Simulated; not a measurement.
# NaB₃H₈, one structure, two calculations

Cell: a Materials Project structure (computed, not necessarily an observed phase), atoms as given.

Space group Pmmn:1 (No. 59); a = 4.7139, b = 8.4318, c = 5.9841 Å.

```
site  Wyckoff  site symmetry       x       y       z
  Na       2a            mm2  0.5000  0.5000  0.9498
  B3       2b            mm2  0.0000  0.5000  0.4898
  B5       4e            m..  0.5000  0.8944  0.7676
  H9       4e            m..  0.5000  0.8346  0.5730
 H13       4f            .m.  0.7823  0.5000  0.5976
 H17       8g              1  0.2158  0.6628  0.1565
```

One atom of each set is listed.

First run. Level of theory: DFT, PBE, plane waves and PAW, scalar-relativistic, 420 eV cutoff, Γ-centred 7×4×6 k-points, Fermi–Dirac smearing 0.05 eV.

```
site  V_zz (10²¹ V/m²)     η
  Na             -0.27  0.47
  B3              1.91  0.68
  B5              0.97  0.34
  H9              1.20  0.81
 H13              1.96  0.02
 H17              1.88  0.04
```

Second run. The same atoms and settings, except that the functional is r2SCAN and the cutoff is 500 eV.

Task: Given the first result, estimate the second.

Result: 

```
site   V_zz     η  change of V_zz
  Na  -0.29  0.66           -0.02
  B3   1.92  0.68           +0.01
  B5   0.98  0.30           +0.01
  H9   1.20  0.82            0.00
 H13   1.96  0.02            0.00
 H17   1.87  0.04           -0.01
```

No V_zz moves by more than 0.02. In per cent, |V_zz| changes by 0 to +1 on B, 0 on H (all sites that start above 0.5). Where |V_zz| stays above 0.1, η moves most on Na, from 0.47 to 0.66.

For the second run: The largest force is 0.4 eV/Å, so the atoms aren't at the calculated equilibrium and relaxing them would move these values.

Of two timed runs behind this (inputs of 24 atoms), the shorter took 35 s of wall time and the longer 74 s, on one thread of Arm Neoverse V2. Launch command: `dft run input.yaml --threads 1 --pin off --max-ram 2560MiB --backend cpu --events-out ev --progress --plain --runs-dir out`. The hosts were shared, and the program was a development build.
